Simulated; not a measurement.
Runs of the program on ZrO2. Symmetry: P2_1/c, No. 14, monoclinic system. Conventional cell: a = 5.149 Å, b = 5.202 Å, c = 5.323 Å, α = 90.00°, β = 99.16°, γ = 90.00°. Zr (site symmetry 1) is surrounded by 7 O at 2.05 to 2.27 Å. O (site symmetry 1) is surrounded by 3 Zr at 2.05 to 2.16 Å. O (site symmetry 1) has 4 Zr at 2.15 to 2.27 Å as nearest neighbours.

```tsv
task	level	cell	gap on the mesh (eV)	pressure (GPa)	V0 of scaled cells (Å³/atom)	relaxed volume (Å³/atom)	B0 (GPa)
equation of state	LDA	as given	-	-	11.39	-	(c)
equation of state	PBEsol+D4	as given	-	-	11.55	-	(b)
relaxation of cell and atoms	BPBE	relaxed	3.67	0.0	-	11.99	-
relaxation of cell and atoms	BLYP+D4	relaxed	3.71	0.0	-	(a)	-
```

Alike in all rows: potentials or basis built-in PAW; no spin polarisation; k mesh 5 × 5 × 5; cutoff (eV) 420; smearing fermi-dirac 0.05 eV.

Problem. Fill in the values left out.

Solution. (a) 12.00; (b) 242; (c) 254.

Caveats: the cell was scaled at fixed shape and fractional positions, which overstates the stiffness of a crystal with free parameters, most of all of layers and chains (some runs); odd divisions of the mesh miss points on the zone boundary, where band edges often lie, so the gap on the mesh can be too wide (some runs); the plane-wave basis is chosen anew once the cell has moved, so the energies of steps on either side of that aren't comparable (some runs); the PAW data sets come from PBE, with cores solved anew for the run's functional, which leaves a small shift of forces and pressure (some runs).

A k mesh can miss the band edges, and the runs leave out spin-orbit coupling on Zr.

Wall-clock times with 12 atoms in the input: LDA equation of state, 93 s; PBEsol+D4 equation of state, 1.8 min; BPBE cell relaxation, 2 min; BLYP+D4 cell relaxation, 2.3 min. They ran on 2 threads of Arm Neoverse V1. Launch command of the longest: `dft run input.yaml --threads 2 --pin off --max-ram 5120MiB --backend cpu --events-out ev --progress --plain --runs-dir out`. The times give a sense of scale, and aren't a controlled comparison. The hosts were shared, and the program was a development build.
